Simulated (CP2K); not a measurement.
Runs of CP2K 2026.2 on PtSeS. Symmetry: P3m1, No. 156, trigonal system. The conventional cell has a = 3.682 Å, b = 3.682 Å, c = 5.426 Å, α = 90.00°, β = 90.00°, γ = 120.00°. Pt (site symmetry 3m) is surrounded by 3 S at 2.44 Å and 3 Se at 2.51 Å. Se (site symmetry 3m) is surrounded by 3 Pt at 2.51 Å. S (site symmetry 3m) is surrounded by 3 Pt at 2.44 Å. The cell comes from a database or a generator and needn't be the stable form of this composition.

```csv
level,potentials or basis,smearing,EPS_DEFAULT,NGRIDS,points a segment of the path (NPOINTS),bands added on the path,CUTOFF of the grids,gap on the mesh (eV),pressure (GPa),largest force (eV/Å)
r2SCAN,"POTENTIAL_UZH Pt GTH-SCAN-q18, Se GTH-SCAN-q6, S GTH-SCAN-q6; TZVP-MOLOPT-SCAN-GTH basis",fermi-dirac 0.01 eV,1.0E-9,4,10,4,675 Ry,0.71,-2.0,-
LDA,"GTH_POTENTIALS Pt GTH-PADE-q18, Se GTH-PADE-q6, S GTH-PADE-q6; TZVP-MOLOPT-PBE-GTH basis",fermi-dirac 0.05 eV,1.0E-10,4,10,2,450 Ry,0.54,-11.3,0.53
PBEsol,"POTENTIAL_UZH Pt GTH-PBE-q18, Se GTH-PBE-q6, S GTH-PBE-q6; TZVP-MOLOPT-PBE-GTH basis",fermi-dirac 0.0259 eV,1.0E-9,4,8,6,450 Ry,0.51,-3.6,0.33
TB-mBJ,"POTENTIAL_UZH Pt GTH-PBE-q18, Se GTH-PBE-q6, S GTH-PBE-q6; TZVP-MOLOPT-PBE-GTH basis",fermi-dirac 0.05 eV,1.0E-9,4,8,4,675 Ry,(a),-,-
PBE,"POTENTIAL_UZH Pt GTH-PBE-q18, Se GTH-PBE-q6, S GTH-PBE-q6; TZVP-MOLOPT-PBE-GTH basis",fermi-dirac 0.1 eV,1.0E-9,5,8,4,450 Ry,0.56,(b),0.10
```

Alike in all rows: task band structure; no spin polarisation; cell as given; k mesh 8 × 8 × 5.

**Question.** Estimate the missing entries.

**Answer.** (a) 0.63; (b) 0.2.

Caveats: spin-orbit coupling is left out, which moves the levels of the heavy elements; the basis of atomic orbitals isn't converged, which shifts pressures, moduli and gaps; the mesh misses the band edges, which the band path finds closer together (some runs); the potentials were made for another functional, which shifts forces and pressure (some runs); this functional lacks dispersion, which binds the layers, so the pressure and a relaxed spacing across them are unreliable (some runs); the forces don't sum to zero, a sign of grid noise (some runs); this is a model potential without an energy functional, so only levels have meaning (some runs).

A k mesh can miss the band edges, and the runs leave out spin-orbit coupling on Pt, Se.

Wall time of the runs with 3 atoms in the input: PBEsol band structure, 21 s; PBE band structure, 21 s; LDA band structure, 24 s; r2SCAN band structure, 58 s; TB-mBJ band structure, 89 s. They ran on one thread of Arm Neoverse V2. Launch command: `OMP_NUM_THREADS=1 cp2k.psmp -i ptses_bands.inp -o ptses_bands.out`. The times give a sense of scale, and aren't a controlled comparison. The hosts were shared with other jobs.
